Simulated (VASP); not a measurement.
# KI: how does this run end? (ion-clamped dielectric tensor)

KI, Fm-3m (no. 225), 2 atoms in the cell. HSE06, ion-clamped dielectric tensor and Born charges; PAW potentials I, K_sv (PBE set).

INCAR:
```
  PREC = Accurate
  ENCUT = 300
  EDIFF = 1E-7
  ISMEAR = 0
  SIGMA = 0.02
  LREAL = False
  LASPH = True
  ALGO = All
  NELM = 120
  LWAVE = False
  LCHARG = False
  GGA = PE
  LHFCALC = True
  HFSCREEN = 0.2
  PRECFOCK = Normal
  KPAR = 1
  EFIELD_PEAD = 3*0.01
  LEPSILON = True
```

KPOINTS:
```
Automatic mesh
0
Gamma
  4 4 4
  0 0 0
```

POSCAR:
```
KI
1.0
    0.0000000000      3.5075268159      3.5075268159
    3.5075268159      0.0000000000      3.5075268159
    3.5075268159      3.5075268159      0.0000000000
I K
1 1
Direct
    0.5000000000      0.5000000000      0.5000000000
    0.0000000000      0.0000000000      0.0000000000
```

Commands:
```
cat potpaw_PBE.64/I/POTCAR potpaw_PBE.64/K_sv/POTCAR > POTCAR
mpirun -np 8 vasp_std > vasp.out
```

## Answer

VASP stops with «HF is not implemented in the linear-response routines. Please use the finite-difference versions».

Cause: perturbation theory with a hybrid.

Changes that mend it:
```
- LEPSILON = True
+ LCALCEPS = True
```

Time and hardware: 3 timed runs behind this (inputs of 2 atoms; 1 unconverged or failed) lasted 3.2 min to 1.7 h of wall time each, on 8 MPI ranks of Intel Xeon 6975P-C (Granite Rapids). For example: HSE06 relaxation, 1.7 h. The hosts were shared, so the times are rough.
